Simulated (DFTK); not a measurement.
NaBi:

```xyz
2
Lattice="3.4052 0.0000 0.0000 0.0000 3.4052 0.0000 0.0000 0.0000 4.8671" Properties=species:S:1:pos:R:3 pbc="T T T"
Bi    0.0000    0.0000    0.0000
Na    1.7026    1.7026    2.4336
```

The cell is a database's computed one.

Base run:

| Item | Value |
| --- | --- |
| Program | DFTK 0.8.2 |
| Functional | PBE |
| Potentials or basis | cp2k.nc.sr.pbe.v0_1.largecore.gth (PBE, GTH, large core) |
| Cutoff | 544 eV |
| k mesh | 8 × 8 × 6 |
| Occupations | fermi-dirac, width 0.05 eV |
| Spin | no spin polarisation |

Its results: band gap on the k mesh none (metal or under the smearing width); pressure 0.8 GPa.

**Question.** The run is repeated on the same cell with these changes: functional from PBE to TASK; cutoff from 544 eV to 707 eV. What comes out?

**Answer.** Band gap on the k mesh none (metal or under the smearing width); pressure 1.3 GPa.

Caveats: GTH potentials come without recommended cutoffs, and this one wasn't checked for convergence; spin-orbit coupling is left out, which moves the levels of the heavy elements; this set keeps more shells in the core, which shifts pressures and gaps; the program warned that the kinetic-energy density falls under its von Weizsäcker bound, which can give unphysical results (some runs); the potentials were made for another functional, which shifts forces and pressure (some runs).

Wall-clock times with 2 atoms in the input: PBE band structure, 53 s on one thread of Intel Xeon Platinum 8488C (Sapphire Rapids); TASK band structure, 2.6 min on one thread of Intel Xeon Platinum 8375C (Ice Lake). Launch command: `julia --threads=1 run.jl`. This isn't a like-for-like benchmark. The hosts were shared with other jobs, which can slow a run.
